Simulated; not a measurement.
GaAs under changes of volume

One of the cells (19.890 Å³/atom); the others are scaled copies at fixed shape and fractional positions:

```xyz
2
Lattice="2.6751 0.0000 0.0000 0.0000 5.2695 0.0000 0.0000 0.0000 2.8221" Properties=species:S:1:pos:R:3 pbc="T T T"
As    0.0000    0.0000    0.0017
Ga    0.0000    2.6347    1.8326
```

Measurements of this composition are mostly on another form, of space group No. 216.

```yaml
Program: an electronic-structure code
Functional: r2SCAN
Potentials_or_basis: all-electron LAPW, scalar-relativistic
Cutoff: 259 eV (chosen from the basis error)
Basis_error_allowed: 0.001 eV/atom
k_mesh: 10 × 5 × 9
Occupations: fermi-dirac, width 0.05 eV
Spin: no spin polarisation
```

```csv
volume (Å³/atom),energy over the lowest point (meV/atom),pressure (GPa),largest force (eV/Å)
18.697,2.75,1.9,0.113
19.095,0.00,0.3,0.122
19.493,0.94,-1.1,0.129
19.890,?,?,?
20.288,12.31,-3.5,0.141
20.686,22.12,-4.5,0.146
21.084,34.29,-5.4,0.150
```

**Question.** What does the run at 19.890 Å³/atom give?

**Answer.** Energy over the lowest point 5.15 meV/atom; pressure -2.3 GPa; largest force 0.136 eV/Å.

Worked out: A Birch-Murnaghan fit of order 3 (a polynomial in V^(-2/3)) to the other rows has its minimum at 19.19 Å³/atom with B0 = V·E''(V) = 69 GPa and B' = 4.3 at fixed shape and positions, which overstates the stiffness. It gives 5.15 meV/atom at 19.890 Å³/atom, against the run's 5.15, and -dE/dV = -2.3 GPa, against -2.3.

Energies are extrapolated to zero smearing.

Time and hardware: 7 timed runs behind this (r2SCAN single point; inputs of 2 atoms) took 49 to 53 s of wall time each (median 52 s), on one thread of Arm Neoverse V1. Launch command: `dft run input.yaml --threads 1 --pin off --max-ram 3072MiB --backend cpu --events-out ev --progress --plain --runs-dir out`. The hosts were shared, and the program was a development build.
